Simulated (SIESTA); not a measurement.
In2Se3 under changes of volume

One of the cells (27.551 Å³/atom); the others are scaled copies at fixed shape and fractional positions:

```
CELL_PARAMETERS angstrom
4.00174 0.00000 0.00000
1.99925 3.46684 0.00000
0.01655 0.02852 9.92941
ATOMIC_POSITIONS crystal
In 0.66685 0.66583 0.18963
In 0.33315 0.33417 0.81037
Se 0.66656 0.66882 0.67635
Se 0.33344 0.33118 0.32365
Se 0.00000 0.00000 0.00000
```

The cell comes from a database or a generator and needn't be the stable form of this composition.

- Program: SIESTA 5.4.2
- Functional: PBEsol
- Potentials or basis: PseudoDojo 0.4 standard (PBEsol files)
- Basis: DZP (energy shift 0.003 Ry; two zetas on semicore shells)
- Grid cutoff: 500 Ry
- Energy shift: 0.003 Ry
- k mesh: 8 × 8 × 3
- Occupations: fermi-dirac, width 0.05 eV
- Spin: no spin polarisation

```csv
volume (Å³/atom),energy over the lowest point (meV/atom),pressure (GPa),largest force (eV/Å)
25.390,17.64,4.2,0.782
25.930,6.31,2.6,0.575
26.470,0.00,1.2,0.388
27.551,?,?,?
28.091,6.12,-2.2,0.097
28.631,15.12,-3.1,0.236
```

Q: What does the run at 27.551 Å³/atom give?

A: Energy over the lowest point 0.33 meV/atom; pressure -1.2 GPa; largest force 0.105 eV/Å.

Worked out: A Birch-Murnaghan fit of order 3 (a polynomial in V^(-2/3)) to the other rows has its minimum at 26.98 Å³/atom with B0 = V·E''(V) = 60 GPa and B' = 4.5 at fixed shape and positions, which overstates the stiffness. It gives 0.34 meV/atom at 27.551 Å³/atom, against the run's 0.33, and -dE/dV = -1.2 GPa, against -1.2.

Energies are extrapolated to zero smearing.

Caveats: the basis of atomic orbitals isn't converged, which shifts pressures, moduli and gaps.

Timing: 6 timed runs behind this (PBEsol single point; inputs of 5 atoms) took 86 s to 1.7 min of wall time each (median 94 s), on one thread of Arm Neoverse V1. Launch command of the longest: `siesta In2Se3.fdf > In2Se3.out 2>&1`. The hosts were shared, so the times are rough.
